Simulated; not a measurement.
**Energy, volume and coordination in ScCu**

Theory: DFT PBE, scalar-relativistic, plane waves, PAW. Settings: cutoff 420 eV, Γ-centred meshes spaced at most about 0.3 Å⁻¹, and about 0.25 Å⁻¹ or finer for metals (2π included), Gaussian smearing. No spin polarisation.

These are static total energies at zero pressure. Rows are sorted by volume; energies count from the lowest form computed. Coordination counts all near atoms (those within 1.25 times the shortest distance at each site; a plus sign parts nearer from farther groups). The table shows 5 of 6 forms computed.

```
row                          form    source  atoms    coordination  V (Å³/atom)  gap on mesh (eV)  ΔE (meV/atom)
  1  caesium chloride type, Pm-3m       COD      2  Sc 8+6, Cu 8+6         17.3                 0              0
  2                         P-6m2  invented      4  Sc 3+7, Cu 1+3         19.6                 0            604
  3             CoSn type, P6/mmm  invented      6    Sc 4+6, Cu 6         22.5                 0              ?
  4                      P6_3/mmc  invented      4      Sc 5, Cu 5         23.4                 0            662
  5       zinc blende type, F-43m  invented      2      Sc 4, Cu 4         25.1                 0            898
```

The cell of row 3:

```yaml
crystal:
  lattice:
    - [6.19439, 0.00000, 0.00000]
    - [-3.09719, 5.36450, 0.00000]
    - [0.00000, 0.00000, 4.05796]
  atoms:
    - { symbol: Sc, position: [0.50000, 0.00000, 0.00000] }
    - { symbol: Sc, position: [0.50000, 0.50000, 0.00000] }
    - { symbol: Sc, position: [0.00000, 0.50000, 0.00000] }
    - { symbol: Cu, position: [0.00000, 0.00000, 0.00000] }
    - { symbol: Cu, position: [0.33333, 0.66667, 0.50000] }
    - { symbol: Cu, position: [0.66667, 0.33333, 0.50000] }
```

Problem. How far above the lowest form does the open row lie?

Solution. 0.66 eV/atom, which puts it above row 2 and below row 4. Counting all near atoms, row 3 has Sc 4+6, Cu 6 and the lowest form (row 1) has Sc 8+6, Cu 8+6.

The lowest form is a structure that the Crystallography Open Database (COD) lists.

The k mesh leaves some 4 meV/atom of noise in the energy of each metallic cell. Cells relaxed within their symmetry can be saddle points. Some types were kept out of the candidates beforehand, so the set may lack a known form.
